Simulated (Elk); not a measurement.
# Sb in Elk: single point with PBE

Aim: the single point of Sb with PBE.

Program: Elk 11.2.3 (patched build). These are calculated values, not measurements. Logs are shortened: lines on timing, memory, paths and dates and some standing lists are left out, and cuts for length are marked.

### 1 The cell of the first run

The cell holds a slab with vacuum, 5 atoms: a = 3.369 Å, b = 3.369 Å, c = 25.660 Å, α = 90.00°, β = 90.00°, γ = 120.00°.

### 2 Single point, PBE (the (0 0 1) slab of Sb, cut from the database cell, not relaxed)

elk.in

```
tasks
  0
  33
  43
  53

xctype
  20

rgkmax
  8.0

gmaxvr
  14.0

lmaxapw
  9

lmaxo
  8

nrmtscf
  1.5

nempty
  8

epspot
  1e-06

epsengy
  1e-05

maxscl
  120

stype
  3

swidth
  0.001837466

tforce
  .true.

plot3d
  0 0 0
  1 0 0
  0 1 0
  0 0 1
  13 13 92

tshift
  .false.

sppath
  './'

avec
  6.36648765302 0.00000000000 0.00000000000
  -3.18324382647 5.51354004048 0.00000000000
  0.00000000000 0.00000000000 48.49037235790

atoms
  1
  'Sb.in'
  5
  0.3333333333 0.6666666666 0.2922837101   0.000 0.000 0.000
  0.6666666667 0.3333333334 0.3961418550   0.000 0.000 0.000
  0.3333333333 0.6666666666 0.5000000000   0.000 0.000 0.000
  0.6666666667 0.3333333334 0.6038581450   0.000 0.000 0.000
  0.3333333333 0.6666666666 0.7077162899   0.000 0.000 0.000

ngridk
  6 6 1
```

Sb.in

```
 'Sb'                                       : spsymb
 'antimony'                                 : spname
  -51.0000                                  : spzn
   221954.9021                              : spmass
  0.280056E-06    2.6000    44.3358    600    : rminsp, rmt, rmaxsp, nrmt
  17                                        : nstsp
   1   0   1   2.00000  T                   : nsp, lsp, ksp, occsp, spcore
   2   0   1   2.00000  T
   2   1   1   2.00000  T
   2   1   2   4.00000  T
   3   0   1   2.00000  T
   3   1   1   2.00000  T
   3   1   2   4.00000  T
   3   2   2   4.00000  T
   3   2   3   6.00000  T
   4   0   1   2.00000  T
   4   1   1   2.00000  T
   4   1   2   4.00000  T
   4   2   2   4.00000  F
   4   2   3   6.00000  F
   5   0   1   2.00000  F
   5   1   1   1.00000  F
   5   1   2   2.00000  F
   1                                        : apword
    0.1500   0  F                           : apwe0, apwdm, apwve
   0                                        : nlx
   5                                        : nlorb
   0   2                                    : lorbl, lorbord
    0.1500   0  F                           : lorbe0, lorbdm, lorbve
    0.1500   1  F
   1   2                                    : lorbl, lorbord
    0.1500   0  F                           : lorbe0, lorbdm, lorbve
    0.1500   1  F
   2   2                                    : lorbl, lorbord
    0.1500   0  F                           : lorbe0, lorbdm, lorbve
    0.1500   1  F
   2   2                                    : lorbl, lorbord
    0.1500   0  F                           : lorbe0, lorbdm, lorbve
   -1.2137   0  T
   0   2                                    : lorbl, lorbord
    0.1500   0  F                           : lorbe0, lorbdm, lorbve
   -0.4804   0  T
```

Potentials or basis: APW+lo.

Started as:

```sh
> OMP_NUM_THREADS=8 elk
```

INFO.OUT:

```text
┌─────────────────────────┐
│ Elk code version 11.2.3 │
└─────────────────────────┘

All units are atomic (Hartree, Bohr, etc.)

┌─────────────────────────────────────────────────┐
│ Ground-state run starting from atomic densities │
└─────────────────────────────────────────────────┘

Lattice vectors :
   6.366487653       0.000000000       0.000000000
  -3.183243826       5.513540040       0.000000000
   0.000000000       0.000000000       48.49037236

Reciprocal lattice vectors :
  0.9869154940      0.5697959261      -0.000000000
   0.000000000       1.139591852       0.000000000
   0.000000000      -0.000000000      0.1295759344

Unit cell volume      :    1702.103454
Brillouin zone volume :   0.1457315728

Muffin-tin inner radius fraction :   0.1000000000E-01

Nuclei treated as point charges

Species : 1 (Sb)
 parameters loaded from : Sb.in
 name : antimony
 nuclear charge    :   -51.00000000
 electronic charge :    51.00000000
 atomic mass :    221954.9021
 muffin-tin radius :    2.600000000
 number of radial points in muffin-tin :    897
 inner part over the whole radius :   0.9971803578E-02
 number on inner part of muffin-tin    :    646
 approximate nuclear radius :   0.8886795689E-04
 number of mesh points to nuclear radius :    337
 atomic positions (lattice), magnetic fields (Cartesian) :
  1 :   0.33333333  0.66666667  0.29228371    0.00000000  0.00000000  0.00000000
  2 :   0.66666667  0.33333333  0.39614185    0.00000000  0.00000000  0.00000000
  3 :   0.33333333  0.66666667  0.50000000    0.00000000  0.00000000  0.00000000
  4 :   0.66666667  0.33333333  0.60385815    0.00000000  0.00000000  0.00000000
  5 :   0.33333333  0.66666667  0.70771629    0.00000000  0.00000000  0.00000000

Total number of atoms per unit cell :    5
Total muffin-tin volume :    368.1108832
 ratio of muffin-tin to unit cell volume :   0.2162682193

Spin treatment :
 spin-unpolarised

Number of Bravais lattice symmetries :   24
Number of crystal symmetries         :   12
Crystal has no inversion symmetry
Complex Hermitian eigensolver will be used

k-point grid :      6     6     1
k-point offset :    0.000000000       0.000000000       0.000000000
k-point set is reduced with full crystal symmetry group
Total number of k-points :       10

Muffin-tin radius times maximum |G+k| :    8.000000000
 using average radius
Maximum |G+k| for APW functions       :    3.076923077
Maximum (1/2)|G+k|²                   :    4.733727811
Maximum |G| for potential and density :    14.00000000
Constant for pseudocharge density :    9
 order of it for each species :   16
 order of it for pair densities of each species (exact exchange by exxq0 0: 18) :   13
Radial integration step length :    1

G-vector grid sizes :     30    30   224
Number of G-vectors :    78871

Maximum angular momentum used for
 APW functions            :    9
 outer part of muffin-tin :    8
 inner part of muffin-tin :    2

Total nuclear charge    :   -255.0000000
Total core charge       :    180.0000000
Total valence charge    :    75.00000000
Total excess charge     :    0.000000000
Total electronic charge :    255.0000000

Effective Wigner radius, rₛ :    1.168025671

Number of empty states         :     40
Total number of valence states :     78
Total number of core states    :    180

Third-order local-orbitals added for an l without core states : T
Total number of local-orbitals :     75

Exchange-correlation functional :     20     0     0
 Perdew-Burke-Ernzerhof, Phys. Rev. Lett. 77, 3865 (1996)
 gradient requirement :    1
 generalised gradient approximation (GGA)
[... 18 lines left out ...]

Energies :
 Fermi                       :    -0.34827251900113E-02
 sum of occupied eigenvalues :     -19693.735332306
 electron kinetic            :      34205.818337569
 core electron kinetic       :      33473.504388895
 Coulomb                     :     -65772.429538258
 Coulomb potential           :     -52753.380832853
 nuclear-nuclear             :      7996.1839780214
 electron-nuclear            :     -94818.418985695
 Madelung                    :     -39395.739121832
 xc potential                :     -1146.1728370215
 exchange                    :     -839.75875174138
 correlation                 :     -13.830794286795
 electron entropic           :    -0.23809630561999E-02
 total energy                :     -32420.203127680

Density of states at Fermi energy :    235.2319668
 (states/Hartree/unit cell)

Estimated indirect band gap :   0.2444865467E-02
 from k-point 7 to k-point 6
Estimated direct band gap   :   0.8446504127E-02
 at k-point 4

Charges :
 core                        :    180.0000000
 valence                     :    75.00000000
 interstitial                :    10.83607157
 muffin-tins (core leakage)
  species : 1 (Sb)
   atom 1                    :    48.78411835     (  0.7869975231E-03)
   atom 2                    :    48.84270284     (  0.7940600791E-03)
   atom 3                    :    48.91028606     (  0.7940715136E-03)
   atom 4                    :    48.84270284     (  0.7940600791E-03)
   atom 5                    :    48.78411835     (  0.7869975231E-03)
 total in muffin-tins        :    244.1639284
 total calculated charge     :    254.9960780
 total charge                :    255.0000000
 error                       :   0.3922006838E-02

┌─────────────────┐
│ Loop number : 2 │
└─────────────────┘

Energies :
 Fermi                       :    -0.22236667975455E-02
 sum of occupied eigenvalues :     -19693.434823303
 electron kinetic            :      34206.256277895
 core electron kinetic       :      33473.677816792
 Coulomb                     :     -65772.442304772
 Coulomb potential           :     -52756.996679057
 nuclear-nuclear             :      7996.1839780214
 electron-nuclear            :     -94814.825277920
 Madelung                    :     -39393.943965243
 xc potential                :     -1142.6944221406
 exchange                    :     -839.75929964299
 correlation                 :     -13.830533283142
 electron entropic           :    -0.23741230714298E-02
 total energy                :     -32419.778233926

Density of states at Fermi energy :    234.7909115
 (states/Hartree/unit cell)

Estimated indirect band gap :   0.2571771589E-02
 from k-point 7 to k-point 8
Estimated direct band gap   :   0.9191076474E-02
 at k-point 4

Charges :
 core                        :    180.0000000
 valence                     :    75.00000000
 interstitial                :    10.83626467
 muffin-tins (core leakage)
  species : 1 (Sb)
   atom 1                    :    48.79443299     (  0.7867364996E-03)
   atom 2                    :    48.83738995     (  0.7937730967E-03)
   atom 3                    :    48.90008944     (  0.7938703492E-03)
   atom 4                    :    48.83738995     (  0.7937730967E-03)
   atom 5                    :    48.79443299     (  0.7867364996E-03)
 total in muffin-tins        :    244.1637353
 total calculated charge     :    254.9960790
 total charge                :    255.0000000
 error                       :   0.3920959197E-02

RMS change in Kohn-Sham potential (target) :   0.1092365020     (  0.1000000000E-05)
Absolute change in total energy (target)   :   0.4248937541     (  0.1000000000E-04)

[... 14 loops left out; their totals and residuals stand in TOTENERGY.OUT and RMSDVS.OUT ...]

┌──────────────────┐
│ Loop number : 17 │
└──────────────────┘

Energies :
 Fermi                       :     0.83490876863077E-01
 sum of occupied eigenvalues :     -19673.552892144
 electron kinetic            :      34207.632893019
 core electron kinetic       :      33471.379165446
 Coulomb                     :     -65772.093261098
 Coulomb potential           :     -52766.967204458
 nuclear-nuclear             :      7996.1839780214
 electron-nuclear            :     -94803.785241222
 Madelung                    :     -39388.609658869
 xc potential                :     -1114.2185807049
 exchange                    :     -839.85362655396
 correlation                 :     -13.825820522015
 electron entropic           :    -0.21287827245594E-02
 total energy                :     -32418.141943937

Density of states at Fermi energy :    206.3380130
 (states/Hartree/unit cell)

Estimated indirect band gap :   0.2665283731E-02
 from k-point 8 to k-point 2
Estimated direct band gap   :   0.3154826768E-02
 at k-point 9

Charges :
 core                        :    180.0000000
 valence                     :    75.00000000
 interstitial                :    10.64043349
 muffin-tins (core leakage)
  species : 1 (Sb)
   atom 1                    :    48.85264834     (  0.7714709068E-03)
   atom 2                    :    48.87256565     (  0.7729886828E-03)
   atom 3                    :    48.90913853     (  0.7760733863E-03)
   atom 4                    :    48.87256565     (  0.7729886828E-03)
   atom 5                    :    48.85264834     (  0.7714709068E-03)
 total in muffin-tins        :    244.3595665
 total calculated charge     :    254.9961726
 total charge                :    255.0000000
 error                       :   0.3827401454E-02

RMS change in Kohn-Sham potential (target) :   0.1390988150E-06 (  0.1000000000E-05)
Absolute change in total energy (target)   :   0.9514562407E-05 (  0.1000000000E-04)

Convergence targets achieved

┌──────────────────┐
│ Loop number : 18 │
└──────────────────┘

Energies :
 Fermi                       :     0.83490867535201E-01
 sum of occupied eigenvalues :     -19673.552893847
 electron kinetic            :      34207.632897529
 core electron kinetic       :      33471.379168196
 Coulomb                     :     -65772.093261735
 Coulomb potential           :     -52766.967246107
 nuclear-nuclear             :      7996.1839780214
 electron-nuclear            :     -94803.785200593
 Madelung                    :     -39388.609638681
 xc potential                :     -1114.2185452686
 exchange                    :     -839.85362655327
 correlation                 :     -13.825820519722
 electron entropic           :    -0.21287824338129E-02
 total energy                :     -32418.141940062

Density of states at Fermi energy :    206.3379814
 (states/Hartree/unit cell)

Estimated indirect band gap :   0.2665291675E-02
 from k-point 8 to k-point 6
Estimated direct band gap   :   0.3154827036E-02
 at k-point 9

Charges :
 core                        :    180.0000000
 valence                     :    75.00000000
 interstitial                :    10.64043345
 muffin-tins (core leakage)
  species : 1 (Sb)
   atom 1                    :    48.85264847     (  0.7714708944E-03)
   atom 2                    :    48.87256560     (  0.7729886746E-03)
   atom 3                    :    48.90913841     (  0.7760733814E-03)
   atom 4                    :    48.87256560     (  0.7729886746E-03)
   atom 5                    :    48.85264847     (  0.7714708944E-03)
 total in muffin-tins        :    244.3595665
 total calculated charge     :    254.9961726
 total charge                :    255.0000000
 error                       :   0.3827401414E-02

┌──────────────────────────────┐
│ Self-consistent loop stopped │
└──────────────────────────────┘

Warning : core states of species 1 leak from the muffin-tin :   0.7760733814E-03

Wrote STATE.OUT

Warning : forces can be off the total's slope at a low rgkmax or by a GGA

Forces :
 species :    1 (Sb)
  atom :    1
   Hellmann-Feynman          :    -0.00000000   -0.00000000   -0.25560307
   IBS                       :     0.00000000    0.00000000    0.25783136
   total force               :    -0.00000000   -0.00000000    0.00222829
   total magnitude           :     0.00222829
  atom :    2
   Hellmann-Feynman          :     0.00000000   -0.00000000    0.05331209
   IBS                       :    -0.00000000    0.00000000   -0.06594460
   total force               :     0.00000000    0.00000000   -0.01263252
   total magnitude           :     0.01263252
  atom :    3
   Hellmann-Feynman          :     0.00000000    0.00000000   -0.00000000
   IBS                       :     0.00000000   -0.00000000   -0.00000000
   total force               :     0.00000000    0.00000000   -0.00000000
   total magnitude           :     0.00000000
  atom :    4
   Hellmann-Feynman          :     0.00000000   -0.00000000   -0.05331209
   IBS                       :    -0.00000000    0.00000000    0.06594460
   total force               :     0.00000000    0.00000000    0.01263252
   total magnitude           :     0.01263252
  atom :    5
   Hellmann-Feynman          :    -0.00000000   -0.00000000    0.25560307
   IBS                       :     0.00000000    0.00000000   -0.25783136
   total force               :    -0.00000000   -0.00000000   -0.00222829
   total magnitude           :     0.00222829
```

Wall time 61 s (8 threads of Arm Neoverse V2, shared host); peak memory 0.76 GiB.

What came out:

| Property | Result |
| --- | --- |
| Free energy | -882142.5817 eV |
| Largest force | 0.650 eV/Å |
| Band gap on the k mesh | none (metal or under the smearing width) |
| Work function | 4.20 eV |
| Density of states at the Fermi level | 7.58 states/eV per cell |

Forces in eV/Å, atoms in the order of the input:
```
Sb   0.000  0.000  0.115
Sb   0.000  0.000 -0.650
Sb   0.000  0.000  0.000
Sb   0.000  0.000  0.650
Sb   0.000  0.000 -0.115
```

Levels at points of the mesh, in eV from the Fermi level:
```csv
k point,band 35,band 36,band 37,band 38,band 39,band 40
"(0.00, 0.00, 0.00)",3.18,3.34,3.34,3.65,3.76,3.76
"(0.50, 0.00, 0.00)",-3.41,-1.75,-0.17,0.18,0.27,0.76
```

Caveat: levels beside a vacuum are less certain in this program; with lmaxo under 10 this program's forces and energies of distorted or low-symmetry cells aren't converged; forces at this basis size can be off by some per cent; some core charge leaks from the spheres. Spin-orbit coupling is left out, which matters for the levels of Sb.
